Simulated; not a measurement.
# LiIn: stress in a strained cell

LiIn is deformed so: xy engineering shear strain of +2 %. What stress and forces result, by LAPW, PAW and all-electron datasets made for the crystal?

Computed with an electronic-structure code (DFT PBE, scalar-relativistic, unless a step's input says otherwise).

## (1) The system as given

It takes space group Fd-3m (No. 227, cubic). Conventional cell: a = 6.786 Å, b = 6.786 Å, c = 6.786 Å, α = 90.00°, β = 90.00°, γ = 90.00°. Around Li (site symmetry -43m) lie 4 Li at 2.94 Å and 4 In at 2.94 Å. In (site symmetry -43m) is surrounded by 4 Li at 2.94 Å and 4 In at 2.94 Å.

Structure file:

```xyz
4
Lattice="0.0000 3.3930 3.3930 3.3930 0.0000 3.3930 3.3930 3.3930 0.0000" Properties=species:S:1:pos:R:3 pbc="T T T"
Li    0.0000    0.0000    0.0000
Li    1.6965    1.6965    1.6965
In    3.3930    3.3930    3.3930
In    5.0895    5.0895    5.0895
```

Atoms are numbered in the order of the input: Li1, Li2, In3, In4.

## (2) The deformed structure

Space group Fd-3m before, Imma after.

## (3) All-electron LAPW

Contents of input.yaml:

```yaml
crystal:
  lattice:
    - [0.03393, 3.393, 3.393]
    - [3.393, 0.03393, 3.393]
    - [3.42693, 3.42693, 0.0]
  atoms:
    - { symbol: Li, position: [0.0, 0.0, 0.0] }
    - { symbol: Li, position: [0.25, 0.25, 0.25] }
    - { symbol: In, position: [0.5, 0.5, 0.5] }
    - { symbol: In, position: [0.75, 0.75, 0.75] }
kpoints:
  mp_grid: { grid: [9, 9, 9] }
scf:
  occupations: { method: fermi_dirac, width: 0.03 }
hamiltonian:
  xc: pbe
  pseudopotentials: { kind: all_electron, lapw: { basis_error: 0.001 } }
output:
  forces: true
  stress: true
  eigenvalues: true
```

Started as:

```console
$ dft run input.yaml --threads 1 --pin off --max-ram 4096MiB --backend cpu --events-out ev --progress --plain --runs-dir out
```

Standard output, cut to the lines that bear on the results:

```text
LAPW: plane waves up to 7.835 Å⁻¹, error target 1.0e-3 eV per atom; small_component_spin mean_spin; Li in spheres of 1.459 Å, 3 of its electrons in bands, Dirac shells []; In in spheres of 1.459 Å, 21 of its electrons in bands, Dirac shells []
[...]
Pseudopotentials: kind: all_electron
Pseudopotential: Li, LAPW, valence charge 3, Koelling and Harmon's equation, gaussian nucleus
Pseudopotential: In, LAPW, valence charge 21, Koelling and Harmon's equation, gaussian nucleus
Functional definition: PBE
[...]
Crystal: 4 atoms, lattice volume = 78.116 Å³
Basis set: ecut = 233.86909093081962 eV, 619 PW (Γ), FFT grids on a1−a2, a2, −a2+a3, exchange–correlation at level 2
Bands: 29, of which v1, the nominal top of the filled ones, is band 24 counted from 1 (23 counted from 0)
Symmetry: 8 space group operations
Space group: Imma (ITA 74), of the structure as read, at distance tolerance 4.3e-5 Å
k-points: 125 of 729
[...]
SCF iter   1: F=—  HF=-320502.537417 eV  |F-HF|=—  |Δ(HF+E_count)|=         —  Δρ=1.07e-2  dr2=6.67e-2  ethr=1.39e-4  ⟨swp⟩=3.1  Hψ=25084  notcnv=0
[...]
the basis was enlarged: its passes take 149.2 KiB over the memory plan, 1 of 1 planned eigensolver slots
[...]
SCF iter   9: F=-320502.373469 eV  HF=-320502.373469 eV  |F-HF|=4.95e-9  |Δ(HF+E_count)|=   2.83e-8  Δρ=2.63e-6  dr2=9.94e-9  ethr=2.24e-10  ⟨swp⟩=2.2  Hψ=10272  notcnv=0
[...]
SCF converged after 9 iterations
Free energy (F): -320502.373469 eV
[...]
E sigma→0 (E₀):  -320502.372073 eV
Entropy (-TS):   -0.002794 eV (-0.698 meV/atom)
Fermi energy:    10.687368 eV
[...]
--- Forces (eV/Å), atoms counted from 1 ---
  atom   1  Li     0.00000000     0.00000000    -0.00531297
  atom   2  Li    -0.00000000    -0.00000000     0.00531297
  atom   3  In    -0.00000000     0.00000000     0.06904505
  atom   4  In     0.00000000    -0.00000000    -0.06904505
[...]
--- Stress (GPa, compression-positive) ---
        1.928202      -0.544870      -0.000000
       -0.544870       1.928202      -0.000000
       -0.000000      -0.000000       1.729613
  P = ⅓ Tr σ = 1.8620 GPa (18.620 kbar)
--- Band table (eV; the first three rows and the last of 125) ---
[...]
```

Run time: 62 s. Hardware: 1 thread of Intel Xeon at 2.70GHz, shared host; peak memory 0.84 GiB.

This run gives: pressure 1.86 GPa; no gap; largest force 0.069 eV/Å.

## (4) PAW on the default files

input.yaml: that of step 3 with these lines changed.

```diff
@@ -16,3 +16,3 @@
   xc: pbe
-  pseudopotentials: { kind: all_electron, lapw: { basis_error: 0.001 } }
+  pseudopotentials: { kind: paw }
 output:
@@ -21 +21,2 @@
   eigenvalues: true
+  efg: { contact_densities: true }
```

Started as:

```console
$ dft run input.yaml --threads 1 --pin off --max-ram 4096MiB --backend cpu --events-out ev --progress --plain --runs-dir out
```

Standard output, cut to the lines that bear on the results:

```text
In: output.efg is read without spin–orbit coupling, which moves field gradients at and beside such atoms by some per cent and up to a factor of two; PAW files take it under magnetization.noncollinear and magnetization.spin_orbit
[...]
Pseudopotentials: kind: paw
Pseudopotential: Li, paw, valence charge 3, recommended cutoff 420 eV (normal)
Pseudopotential: In, paw, valence charge 13, recommended cutoff 420 eV (normal)
Functional definition: PBE
[...]
Crystal: 4 atoms, lattice volume = 78.116 Å³
Basis set: ecut = 420 eV, 1477 PW (Γ), exchange–correlation on 72×72×72 points (8 copies of the dense FFT grid, shifted against one another)
Bands: 20, of which v1, the nominal top of the filled ones, is band 16 counted from 1 (15 counted from 0)
Symmetry: 8 space group operations
Space group: Imma (ITA 74), of the structure as read, at distance tolerance 4.3e-5 Å
k-points: 125 of 729
[...]
  P = ⅓ Tr σ = 1.8529 GPa (18.529 kbar)
--- PAW observables at the nuclei: V_zz in 10²¹ V/m², potentials from the cell's mean, atoms counted from 1 ---
  atom   1  Li V_zz =    +0.005469   η = 0.8597   by run symmetry: allowed
            electrostatic potential = -169.973637 V   contact ρ = 94.446539 e/Å³
  atom   2  Li V_zz =    +0.005469   η = 0.8597   by run symmetry: allowed
            electrostatic potential = -169.973637 V   contact ρ = 94.446539 e/Å³
  atom   3  In V_zz =    +1.297909   η = 0.8998   by run symmetry: allowed
            electrostatic potential = -7936.968971 V   contact ρ = 1133029.233373 e/Å³
  atom   4  In V_zz =    +1.297909   η = 0.8998   by run symmetry: allowed
            electrostatic potential = -7936.968971 V   contact ρ = 1133029.233373 e/Å³
--- Band table (eV; the first three rows and the last of 125) ---
  k-point 0: bands = ["-39.0027", "-38.9837", "-6.7726", "-6.7534", "-6.7332", "-6.7031", "-6.7028", "-6.3567", "-6.3418", "-6.3263", "-6.2787", "-6.2774", "-0.7718", "9.1062", "9.1476", "9.2024", "9.2697", "9.4816", "9.6330", "9.6744"]
[...]
```

Run time: 10 s. Hardware: 1 thread of Intel Xeon at 2.70GHz, shared host; peak memory 0.52 GiB.

Read from it: pressure 1.85 GPa; no gap; largest force 0.069 eV/Å; Vzz Li1 0.01 (η = 0.86), In3 1.30 (η = 0.90) (10²¹ V/m²).

## (5) All-electron PAW on datasets made for the crystal

input.yaml: that of step 4 with these lines changed.

```diff
@@ -16,3 +16,3 @@
   xc: pbe
-  pseudopotentials: { kind: paw }
+  pseudopotentials: { kind: all_electron, datasets: crystal }
 output:
```

Started as:

```console
$ dft run input.yaml --threads 1 --pin off --max-ram 4096MiB --backend cpu --events-out ev --progress --plain --runs-dir out
```

Standard output, cut to the lines that bear on the results:

```text
[...]
band count auto-derived: 19 (N_el = 28.0; filled up to band 14; 18 by the electrons, moments and atoms)
In: output.efg is read without spin–orbit coupling, which moves field gradients at and beside such atoms by some per cent and up to a factor of two; PAW files take it under magnetization.noncollinear and magnetization.spin_orbit
[...]
Pseudopotentials: kind: all_electron
Pseudopotential: Li, paw, valence charge 1, recommended cutoff 240 eV (normal), Koelling and Harmon's equation, gaussian nucleus
Pseudopotential: In, paw, valence charge 13, recommended cutoff 240 eV (normal), Koelling and Harmon's equation, gaussian nucleus
Functional definition: PBE
[...]
Crystal: 4 atoms, lattice volume = 78.116 Å³
Basis set: ecut = 240 eV, 645 PW (Γ), exchange–correlation on 50×50×50 points (8 copies of the dense FFT grid, shifted against one another)
[...]
  P = ⅓ Tr σ = 1.8620 GPa (18.620 kbar)
--- PAW observables at the nuclei: V_zz in 10²¹ V/m², potentials from the cell's mean, atoms counted from 1 ---
  atom   1  Li V_zz =    +0.005648   η = 0.8902   by run symmetry: allowed
            electrostatic potential = -169.983543 V   contact ρ = 94.451952 e/Å³
  atom   2  Li V_zz =    +0.005648   η = 0.8902   by run symmetry: allowed
            electrostatic potential = -169.983543 V   contact ρ = 94.451952 e/Å³
  atom   3  In V_zz =    +1.293983   η = 0.8983   by run symmetry: allowed
            electrostatic potential = -7936.948915 V   contact ρ = 1132970.346885 e/Å³
  atom   4  In V_zz =    +1.293983   η = 0.8983   by run symmetry: allowed
            electrostatic potential = -7936.948915 V   contact ρ = 1132970.346885 e/Å³
--- Band table (eV; the first three rows and the last of 125) ---
  k-point 0: bands = ["-4.6231", "-4.6038", "-4.5836", "-4.5536", "-4.5535", "-4.2070", "-4.1922", "-4.1769", "-4.1291", "-4.1280", "1.3746", "11.2518", "11.2940", "11.3488", "11.4160", "11.6277", "11.7790"]
[...]
```

It took 19 s on 1 thread of Intel Xeon at 2.70GHz, shared host; peak memory 0.64 GiB.

Read from it: pressure 1.86 GPa; no gap; largest force 0.069 eV/Å; Vzz Li1 0.01 (η = 0.89), In3 1.29 (η = 0.90) (10²¹ V/m²).

## (6) Stress and forces compared

Stress (GPa, compression positive):

| method | xx | yy | zz | yz | xz | xy |
| --- | --- | --- | --- | --- | --- | --- |
| LAPW | 1.93 | 1.93 | 1.73 | 0.00 | 0.00 | -0.54 |
| PAW | 1.92 | 1.92 | 1.72 | 0.00 | 0.00 | -0.55 |
| crystal datasets | 1.93 | 1.93 | 1.73 | 0.00 | 0.00 | -0.54 |

Forces (eV/Å):

| atom | LAPW x | LAPW y | LAPW z | PAW x | PAW y | PAW z | crystal datasets x | crystal datasets y | crystal datasets z |
| --- | --- | --- | --- | --- | --- | --- | --- | --- | --- |
| Li1 | 0.000 | 0.000 | -0.005 | 0.000 | 0.000 | -0.005 | 0.000 | 0.000 | -0.005 |
| Li2 | 0.000 | 0.000 | 0.005 | 0.000 | 0.000 | 0.005 | 0.000 | 0.000 | 0.005 |
| In3 | 0.000 | 0.000 | 0.069 | 0.000 | 0.000 | 0.069 | 0.000 | 0.000 | 0.069 |
| In4 | 0.000 | 0.000 | -0.069 | 0.000 | 0.000 | -0.069 | 0.000 | 0.000 | -0.069 |

| method | pressure (GPa) | largest force (eV/Å) | Vzz Li1 (10²¹ V/m²) | Vzz In3 (10²¹ V/m²) | SCF cycles, all passes | time |
| --- | --- | --- | --- | --- | --- | --- |
| LAPW | 1.86 | 0.069 | – | – | 9 | 62 s |
| PAW | 1.85 | 0.069 | 0.01 | 1.30 | 7 | 10 s |
| crystal datasets | 1.86 | 0.069 | 0.01 | 1.29 | 9 | 19 s |

## (7) Results

| quantity | value |
| --- | --- |
| pressure | LAPW 1.86, PAW 1.85, crystal datasets 1.86 GPa |
| largest shear or deviatoric stress (LAPW) | 0.54 GPa |

What this shows: The largest part of the stress beyond the pressure is 0.54 GPa in size, in the xy component; the atoms are carried along and not relaxed. No run of the undeformed cell stands beside it, so the pressure holds what the given cell had before the change. PAW: stress within 0.01 GPa of LAPW, forces within 1 meV/Å. Crystal datasets: stress within 0.01 GPa of LAPW, forces within 1 meV/Å.
